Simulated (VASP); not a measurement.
# AgO: single point with RPBE

Crystal: AgO.

```xyz
2
Lattice="0.0000 2.4080 2.4080 2.4080 0.0000 2.4080 2.4080 2.4080 0.0000" Properties=species:S:1:pos:R:3 pbc="T T T"
Ag    0.0000    0.0000    0.0000
O     3.6120    3.6120    3.6120
```

```yaml
Program: VASP 6.6.1
Task: single point
Functional: RPBE
Potentials_or_basis: VASP PAW PBE potentials, release 64 (Ag, O)
Cutoff: 500 eV
k_mesh: 10 × 10 × 10
Occupations: gaussian, width 0.05 eV
Spin: no spin polarisation
Further_INCAR_settings: ALGO = Normal; EDIFF = 1e-06; NBANDS = 16
```

The pressure is 22.4 GPa. The band gap on the k mesh is none (metal or under the smearing width).

Levels at points of the mesh, in eV from the Fermi level:
| k point | band 6 | band 7 | band 8 | band 9 | band 10 | band 11 | band 12 | band 13 |
| --- | --- | --- | --- | --- | --- | --- | --- | --- |
| (0.00, 0.00, 0.00) | -3.28 | 0.42 | 0.91 | 0.91 | 0.91 | 14.34 | 14.34 | 14.34 |
| (0.50, 0.00, 0.00) | -3.08 | -2.85 | -0.04 | -0.04 | 5.72 | 7.15 | 14.22 | 14.22 |
| (0.50, 0.50, 0.00) | -2.92 | -1.87 | -1.43 | -1.43 | 6.24 | 9.33 | 11.91 | 13.85 |

Wall time 27 s on 1 thread of Intel(R) Xeon(R) Platinum 8488C (Sapphire Rapids) (shared host), peak memory 0.16 GiB.

Caveat: so large a pressure means that the cell lies far from this level's equilibrium, or that cutoff or potentials fall short; the potentials were made for another functional, which shifts forces and pressure; an odd number of electrons without spin polarisation forces a metal; a magnetic or distorted state may lie lower.
